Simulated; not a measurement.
Runs of the program on MnAlGe. It takes space group P4/nmm (No. 129, tetragonal). The conventional cell has a = 3.914 Å, b = 3.914 Å, c = 5.933 Å, α = 90.00°, β = 90.00°, γ = 90.00°. Ge (site symmetry 4mm) is surrounded by 4 Mn at 2.57 Å and 5 Al at 2.65 to 2.77 Å. Mn (site symmetry -4m2) has 4 Al at 2.54 Å and 4 Ge at 2.57 Å and 4 Mn at 2.77 Å as nearest neighbours. Around Al (site symmetry 4mm) lie 4 Mn at 2.54 Å and 5 Ge at 2.65 to 2.77 Å.

| spin | k mesh | gap on the mesh (eV) | pressure (GPa) | moment (μB) | largest force (eV/Å) |
| --- | --- | --- | --- | --- | --- |
| collinear, ferromagnetic start | 7 × 7 × 5 | none | -5.6 | 3.45 | 0.76 |
| non-collinear, random start | 5 × 5 × 4 | none | -5.9 | 3.30 | 0.67 |
| off | 7 × 7 × 5 | none | -8.4 | - | (a) |
| collinear, random start | 7 × 7 × 5 | none | -5.6 | 3.45 | 0.76 |
| collinear, ferrimagnetic start | 7 × 7 × 5 | none | -5.6 | 3.45 | 0.76 |

Alike in all rows: task single point; level PBEsol; potentials or basis built-in PAW; cell as given; cutoff (eV) 420; smearing fermi-dirac 0.05 eV.

Fill in the values left out.

(a) 0.88.

Caveats: the PAW data sets come from PBE, with cores solved anew for the run's functional, which leaves a small shift of forces and pressure; the starting moments weren't kept (some runs).

A k mesh can miss the band edges, and the runs leave out spin-orbit coupling on Ge.

A gap of «none» marks a metal or a gap under the smearing width.

Time and hardware: 5 timed runs behind this (PBEsol single point; inputs of 6 atoms) took 3.5 to 44 s of wall time each (median 21 s), on 2 threads of Arm Neoverse V1. Launch command: `dft run input.yaml --threads 2 --pin off --max-ram 5632MiB --backend cpu --events-out ev --progress --plain --runs-dir out`. The hosts were shared, and the program was a development build.
